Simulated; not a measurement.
Two inputs for TiH₈N₂F₆

This input was run with an electronic-structure code:

```yaml
crystal:
  lattice:
    - [4.9658253014, -2.8699339396, 0.0]
    - [4.9658253014, 2.8699339396, 0.0]
    - [-0.0364458181, 0.0, 4.7593856177]
  atoms:
    - { symbol: Ti, position: [0.0, 0.0, 0.0] }
    - { symbol: H, position: [0.66545965, 0.66545965, 0.02770772] }
    - { symbol: H, position: [0.33454035, 0.33454035, 0.97229228] }
    - { symbol: H, position: [0.42888027, 0.13705353, 0.6914098] }
    - { symbol: H, position: [0.13705353, 0.42888027, 0.6914098] }
    - { symbol: H, position: [0.42920525, 0.42920525, 0.68739723] }
    - { symbol: H, position: [0.57111973, 0.86294647, 0.3085902] }
    - { symbol: H, position: [0.86294647, 0.57111973, 0.3085902] }
    - { symbol: H, position: [0.57079475, 0.57079475, 0.31260277] }
    - { symbol: "N", position: [0.6675365, 0.6675365, 0.24299323] }
    - { symbol: "N", position: [0.3324635, 0.3324635, 0.75700677] }
    - { symbol: F, position: [0.3118433, 0.84330878, 0.77640006] }
    - { symbol: F, position: [0.84317817, 0.84317817, 0.77546774] }
    - { symbol: F, position: [0.84330878, 0.3118433, 0.77640006] }
    - { symbol: F, position: [0.6881567, 0.15669122, 0.22359994] }
    - { symbol: F, position: [0.15682183, 0.15682183, 0.22453226] }
    - { symbol: F, position: [0.15669122, 0.6881567, 0.22359994] }
kpoints:
  mp_grid: { grid: [5, 5, 5] }
scf:
  occupations: { method: fermi_dirac, width: 0.02 }
  n_extra_bands: 32
  lower_state_search: light
hamiltonian:
  xc: pbe
  pseudopotentials: { kind: paw }
output:
  forces: true
  stress: true
  populations: true
  efg:
    quadrupole_moments_barn: { Ti: 0.247, H: 0.00285783, "N": 0.02044 }
    contact_densities: true
total_charge: -1
```

```sh
dft run input.yaml --threads 1 --pin off --max-ram 2560MiB --backend cpu --events-out ev --progress --plain --runs-dir out
```

It converged. Of its output the block on the nuclei alone is shown, without the SCF iterations, energies, forces and stress (one atom of each set):

```
--- PAW observables at the nuclei: V_zz in 10²¹ V/m², potentials from the cell's mean, atoms counted from 1 ---
  atom   1  Ti V_zz =    +2.141420   η = 0.0063   by run symmetry: allowed   C_q = +12.7895 MHz
            electrostatic potential = -2523.377942 V   contact ρ = 56784.889440 e/Å³
  atom   2  H  V_zz =    +3.077774   η = 0.0025   by run symmetry: allowed   C_q = +0.2127 MHz
            electrostatic potential = -34.953064 V   contact ρ = 3.023384 e/Å³
  atom   4  H  V_zz =    +3.312229   η = 0.0253   by run symmetry: allowed   C_q = +0.2289 MHz
            electrostatic potential = -34.923020 V   contact ρ = 3.093467 e/Å³
  atom   6  H  V_zz =    +3.325370   η = 0.0227   by run symmetry: allowed   C_q = +0.2298 MHz
            electrostatic potential = -34.920385 V   contact ρ = 3.094975 e/Å³
  atom  10  N  V_zz =    -0.418886   η = 0.0473   by run symmetry: allowed   C_q = -0.2070 MHz
            electrostatic potential = -507.090064 V   contact ρ = 1411.105754 e/Å³
  atom  12  F  V_zz =    +2.991939   η = 0.4905   by run symmetry: allowed
            electrostatic potential = -735.122959 V   contact ρ = 3127.021205 e/Å³
  atom  13  F  V_zz =    +2.963152   η = 0.4991   by run symmetry: allowed
            electrostatic potential = -735.120983 V   contact ρ = 3127.015696 e/Å³
```

Question: Can these gradients be trusted, and how do they compare with a run on standard settings?

Answer: Only as results of these settings. Against the standard input the change is `scf.n_extra_bands`: not typed → 32; `total_charge`: not typed → -1; `scf.lower_state_search`: not typed → light. A site carries the number of its first atom; V_zz in 10²¹ V/m².

| site | V_zz standard | η standard | V_zz here | η here |
| --- | --- | --- | --- | --- |
| Ti | 0.71 | 0.09 | 2.14 | 0.01 |
| H2 | 3.12 | 0.00 | 3.08 | 0.00 |
| H4 | 3.35 | 0.02 | 3.31 | 0.03 |
| H6 | 3.36 | 0.02 | 3.33 | 0.02 |
| N | -0.39 | 0.04 | -0.42 | 0.05 |
| F12 | 4.55 | 0.27 | 2.99 | 0.49 |
| F13 | 4.52 | 0.28 | 2.96 | 0.50 |

The largest change of V_zz is on F12, from 4.55 to 2.99. In per cent, |V_zz| changes by -1 on H, -34 on F (all sites that start above 2). Where |V_zz| stays above 0.1, η moves most on F13, from 0.28 to 0.50. The changed cell holds a charge of -1 on a uniform background, so it isn't the neutral crystal. It has an odd number of electrons and no spin polarisation, so the extra carrier is shared by both spins and spread out, where a real one carries spin and can localise. At these positions the changed run has forces up to 1.9 eV/Å, so its atoms aren't at their own equilibrium. The gap no longer holds the Fermi energy in the changed run, so its gradients also hang on the k-mesh and the smearing. SCF iterations: 8 and 19.

On the reference run: At this cell the principal stresses reach 5 GPa in size with PBE, which can matter for small gradients. The largest force is 0.3 eV/Å, so the atoms aren't at the calculated equilibrium and relaxing them would move these values. The lattice is static: at room temperature ammonium may turn and average the couplings of its hydrogen.

Time and hardware: of two timed runs behind this (inputs of 17 atoms), the shorter needed 11 s of wall time and the longer 18 s, on one thread of Intel Xeon 6975P-C (Granite Rapids). The hosts were shared, and the program was a development build.
